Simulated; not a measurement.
EuSe (Fm-3m); start Eu1↑ Eu2↓; collinear moments without spin–orbit coupling.

```
CELL_PARAMETERS angstrom
0.00000 3.09550 3.09550
-3.09550 3.09550 0.00000
-3.09550 -3.09550 6.19100
ATOMIC_POSITIONS crystal
Eu 0.00000 0.00000 0.00000
Eu 0.00000 0.50000 0.50000
Se 0.50000 0.25000 0.75000
Se 0.50000 0.75000 0.25000
```

Geometry: a structure as deposited in COD, repeated to hold the magnetic orders; nothing is relaxed.

Functional, mesh and filling: LDA, 8×8×8 k mesh, Fermi–Dirac smearing of 0.05 eV. PAW means the program on its default frozen-core files. Site moments are integrated in spheres about the atoms. Start moments (μB): Eu1 7, Eu2 -7.

Iteration by iteration:

```tsv
iteration	Harris–Foulkes energy less the last (meV)	density residual (eV)	M (μB)	∫|m| (μB)
1	2865.945	6.1e+00	0.0000	14.4657
2	16928.448	1.2e+00	0.0000	14.2044
3	10897.242	2.1e-01	0.0000	13.9834
4	5203.583	4.4e-01	0.0000	14.1292
5	1867.911	2.1e-02	0.0000	13.9800
6	830.743	1.7e-02	0.0000	13.9073
7	409.669	1.8e-04	0.0000	13.9407
8	177.587	7.9e-03	0.0000	13.9143
9	89.753	1.7e-05	0.0000	13.9351
10	41.841	4.3e-04	0.0000	13.9421
11	20.328	3.7e-06	0.0000	13.9372
12	10.225	1.1e-04	0.0000	13.9394
13	-1.199	7.5e-03	0.0000	13.9115
14	-0.022	2.2e-04	0.0000	13.9318
15	-0.007	5.6e-05	0.0000	13.9337
16	0.000	8.7e-08	0.0000	13.9356
17	0.000	6.2e-09	0.0000	13.9358
```

Site moments (μB): Eu1 6.77, Eu2 -6.77, Se3 0.00, Se4 0.00. Cell moment 0.00 μB.

The PAW files were made with PBE; the program remakes their cores once for the run's functional and then keeps them frozen. Without U a semilocal functional puts the f levels too near the Fermi level, which can change moments and the order of magnetic states; site and cell moments are spin moments. The runs typed with the search for lower states off end where their start leads. With open f shells a run can end in a state that isn't the lowest. These are results for the start and cell typed. The real compound can order otherwise, in a larger cell, or not at all, since semilocal functionals at zero temperature often overstate magnetism.

Timing: the run behind this (4 atoms in its input) took 24 s of wall time on 2 threads of Intel Xeon Platinum 8259CL (Skylake/Cascade Lake), with a peak memory of 0.78 GiB. The command was `dft run input.yaml --threads 2 --pin off --max-ram 6144MiB --backend cpu --events-out ev --progress --plain --runs-dir out`. The host was shared, and the program was a development build.
